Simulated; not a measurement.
Calculated electric field gradients for K₂PbS₂O₈

The cell is a structure deposited in the COD whose atoms were relaxed with PBE, the cell held.

Space group R-3m:H (No. 166); a = 5.4764, c = 20.6012 Å, γ = 120.00°.

| site | Wyckoff | site symmetry | x | y | z |
| --- | --- | --- | --- | --- | --- |
| K | 6c | 3m | 0.0000 | 0.0000 | 0.7985 |
| Pb | 3a | -3m | 0.0000 | 0.0000 | 0.0000 |
| S | 6c | 3m | 0.0000 | 0.0000 | 0.5971 |
| O6 | 6c | 3m | 0.0000 | 0.0000 | 0.6692 |
| O8 | 18h | .m | 0.1487 | 0.8513 | 0.5722 |

One atom of each set is listed; the run and its k-mesh use a cell of 13 atoms with edges of 7.56, 7.56, 7.56 Å.

Computed with an electronic-structure code: DFT, PBE, plane waves and PAW, scalar-relativistic, 420 eV cutoff, Γ-centred 5×5×5 k-points, Fermi–Dirac smearing 0.02 eV.

Conventions: |V_zz| ≥ |V_yy| ≥ |V_xx|, η = (V_xx − V_yy)/V_zz, C_Q = eQV_zz/h.

K-41: I = 3/2, Q = 73.40 mb; ³³S: I = 3/2, Q = -69.40 mb; O-17: I = 5/2, Q = -25.58 mb. Quadrupole moments are those of Pyykkö's year-2017 table.

Q: Which values are expected at the nuclei?

A: 

```
site  atoms                                             first shell  V_xx, V_yy, V_zz (10²¹ V/m²)     η  C_Q (MHz)
   K      2                                     10 O at 2.66–2.85 Å             0.22, 0.22, -0.44  0.00     -0.780
  Pb      1                                           6 O at 2.62 Å            8.65, 8.65, -17.31  0.00          –
   S      2                                      4 O at 1.48–1.50 Å             0.34, 0.34, -0.68  0.00       1.14
  O6      2       1 S at 1.48 Å; also 1 K at 2.66 Å, 3 Pb at 3.16 Å           -6.53, -6.53, 13.06  0.00      -8.08
  O8      6  1 S at 1.50 Å; also 1 Pb at 2.62 Å, 3 K at 2.82–2.85 Å           -5.96, -7.28, 13.24  0.10      -8.19
```

An axis of threefold or higher order runs through K, Pb, S and O6, so V_zz lies along it and η is zero. At O8 V_zz points along its bond to S (within 3°).

Pb has no stable isotope with a ground-state quadrupole moment in the table, so no C_Q is given.

Spin–orbit coupling is left out, which by the program's warning shifts gradients at and beside heavy atoms such as Pb by some per cent, and by up to a factor of two. The database positions were far from equilibrium, so the relaxed structure may not be the compound's real one.

Cost: the run behind this (13 atoms in its input) took 55 s on one thread of Arm Neoverse V2. The command was `dft run input.yaml --threads 1 --pin off --max-ram 2560MiB --backend cpu --events-out ev --progress --plain --runs-dir out`. The host was shared with other jobs. The program was a development build.
